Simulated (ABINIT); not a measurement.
CuO (Tenorite):

```
Cu O
1.0
     2.34185   -1.71130    0.00000
     2.34185    1.71130    0.00000
    -0.85003    0.00000    5.05787
Cu O
2 2
Direct
  0.50000 0.00000 0.50000
  0.00000 0.50000 0.00000
  0.41840 0.58160 0.75000
  0.58160 0.41840 0.25000
```

Base run:

```yaml
Program: ABINIT 10.8.3 (patched build)
Functional: PBE
Potentials_or_basis: JTH PAW PBE v2.0
Cutoff: 707 eV
k_mesh: 10 × 10 × 5
Occupations: fermi-dirac, width 0.05 eV
Spin: no spin polarisation
```

Its results: band gap on the k mesh none (metal or under the smearing width); pressure 5.5 GPa; largest force 0.251 eV/Å.

The run is repeated on the same cell with these changes: functional from PBE to PBEsol. What comes out?

Band gap on the k mesh none (metal or under the smearing width); pressure -2.5 GPa; largest force 0.337 eV/Å.

PBEsol binds more tightly than PBE, so the same cell stands under less pressure.

Caveats: the run has no spin polarisation; semilocal functionals often make such compounds metallic where correlation or magnetic order opens a gap, which also shifts bond lengths; the PAW data sets were made with another functional, which shifts forces and pressure a little (some runs).

Not every run made on this cell is shown here.

Wall times with 4 atoms in the input: PBE single point, 5.8 min on one thread of Arm Neoverse V2; PBEsol single point, 11 min on one thread of AMD EPYC 7R43 (Zen 3). Launch command: `abinit run.abi > log 2>&1`. The times give a sense of scale, and aren't a controlled comparison. The hosts were shared, so the times are rough.
